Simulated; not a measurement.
A run of the program:

File input.yaml:

```yaml
crystal:
  lattice:
    - [0.0, 2.625, 2.625]
    - [2.625, 0.0, 2.625]
    - [2.625, 2.625, 0.0]
  atoms:
    - { symbol: Zr, position: [0.0, 0.0, 0.0] }
    - { symbol: S, position: [0.5, 0.5, 0.5] }
kpoints:
  mp_grid: { grid: [9, 9, 9] }
scf:
  occupations: { method: fermi_dirac, width: 0.05 }
hamiltonian:
  xc: pbe
  pseudopotentials: { kind: all_electron, datasets: crystal }
output:
  forces: true
  stress: true
  eigenvalues: true
  dos: { projected: false, de: 0.2, e_range: [-14, 10] }
  elf: true
  volumetric_format: npy
```

Potentials or basis: all-electron PAW datasets made for the crystal.

The run is started by

```sh
$ dft run input.yaml --threads 1 --pin off --max-ram 3072MiB --backend cpu --events-out ev --progress --plain --runs-dir out
```

Hardware: 1 thread of Arm Neoverse V1, on a shared host.

Problem. Estimate the wall time of this run.

Solution. Wall time 5.7 s on 1 thread of Arm Neoverse V1, with other jobs on the host, peak memory 0.39 GiB. Counts: scf iterations 9, plane waves 307, k points 35, bands 15.
